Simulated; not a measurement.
Sb: other elements on the same sites

Level of theory: DFT PBE, scalar-relativistic, plane waves, PAW. (420 eV cutoff, 14×10×10 k-mesh, Gaussian smearing of 0.10 eV, no spin polarisation)

Starting point, cell and atoms relaxed:

```cif
data_structure
_symmetry_space_group_name_H-M 'P 1'
_symmetry_Int_Tables_number 1
_cell_length_a 3.1105
_cell_length_b 4.3964
_cell_length_c 4.3951
_cell_angle_alpha 90.000
_cell_angle_beta 90.124
_cell_angle_gamma 90.000
_cell_volume 60.10
loop_
_atom_site_label
_atom_site_type_symbol
_atom_site_fract_x
_atom_site_fract_y
_atom_site_fract_z
_atom_site_occupancy
Sb1 Sb 0.00018 0.75000 0.74993 1
Sb2 Sb 0.99982 0.25000 0.25007 1
```

Each substitution replaces an element on all its sites; cell and atoms are then relaxed within the symmetry of the start. The crystals needn't be the stable forms of their compositions. Mesh and smearing follow each crystal's size and gap, and collinear spin was kept, from parallel moments, in Fe alone; the others ran without spin polarisation.

Energies of formation count from the elements' standard states in the same functional (gases as molecules, bromine and mercury as crystals, carbon as graphite, phosphorus as black phosphorus), at zero temperature and without zero-point motion.

Spin-orbit coupling is left out, which matters for the bands and energies of heavy elements.

Rank these by volume per atom, smallest first.
A. Mo (Sb→Mo)
B. Fe (Sb→Fe)
C. Sb (the start)
D. P (Sb→P)
E. Y (Sb→Y)

B (11.35 Å³), D (14.61 Å³), A (15.80 Å³), C (30.05 Å³), E (32.41 Å³).

Rank them by formation energy in this structure, most negative first. Some lie within 10 meV/atom of each other, which is a tie at this accuracy.
A. Mo (Sb→Mo)
B. Y (Sb→Y)
C. P (Sb→P)
D. Fe (Sb→Fe)
E. Sb (the start)

D (0.000 eV/atom), A (0.005 eV/atom), B (0.027 eV/atom), E (0.045 eV/atom), C (0.091 eV/atom).

Timing: 10 of the runs behind this took 3.3 s to 4.1 min of wall time each (median 28 s), on one thread (processor not recorded). The program was a development build.
